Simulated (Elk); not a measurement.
**Momentum density of ScCu (Pm-3m)**

```xyz
2
Lattice="3.2560 0.0000 0.0000 0.0000 3.2560 0.0000 0.0000 0.0000 3.2560" Properties=species:S:1:pos:R:3 pbc="T T T"
Sc    1.6280    1.6280    1.6280
Cu    0.0000    0.0000    0.0000
```

Conventional cell: a = 3.256 Å, b = 3.256 Å, c = 3.256 Å, α = 90.00°, β = 90.00°, γ = 90.00°. Sc (atom 1) has 8 Cu at 2.82 Å as nearest neighbours. Cu (atom 2) has 8 Sc at 2.82 Å as nearest neighbours.

Unless marked otherwise, the numbers come from PBEsol, all-electron APW+lo in Elk 11.2.3 with local patches, scalar-relativistic. k mesh 8×8×8, Fermi-Dirac smearing of 0.027 eV, RKmax 7.5. Cell and positions are as listed in the database, not relaxed.

The momentum density of the 28 electrons in bands (cores left out) is summed up to 8 bohr⁻¹ and integrated over planes: J(p) = ∬ ρ(p) d²p⊥, in electrons a cell per bohr⁻¹, impulse approximation, no correlation correction.

Question: What are the directional profiles (Cartesian directions)?

Answer: 

```tsv
p (bohr⁻¹)	J[100]	J[110]	J[111]
0.00	8.533	8.964	8.980
0.25	8.407	8.522	8.512
0.50	7.710	7.396	7.465
0.75	5.964	6.021	5.991
1.00	4.856	4.978	4.936
1.25	4.033	4.071	4.071
1.50	3.409	3.352	3.406
1.75	2.730	2.727	2.699
2.00	2.199	2.213	2.195
2.25	1.792	1.813	1.803
2.50	1.486	1.460	1.478
2.75	1.172	1.172	1.197
3.00	0.938	0.953	0.937
3.25	0.768	0.772	0.768
3.50	0.641	0.627	0.626
3.75	0.511	0.511	0.514
4.00	0.407	0.414	0.414
```

Question: How many electrons have |p| along the first direction under 4 bohr⁻¹?

Answer: Twice the area under J[100] is 25.54 (the cutoff trims the planes, and the coarse grid in p adds an error of a per cent or so) of 28; the rest lies at higher momentum, in the tails that orthogonality to the cores and any tightly bound shells give, or beyond the cutoff.

Caveats: this read-out of Elk was held against a second program or published values on a few crystals only; momentum cutoff trims the tails of tight shells; anisotropy of a metal carries mesh noise.

Time and hardware: the Elk run behind this (2 atoms in its input, one SCF iteration) took 43 s of wall time on one thread of Intel Xeon 6975P-C (Granite Rapids). The command was `OMP_NUM_THREADS=1 elk`. The host was shared, so the time is rough.
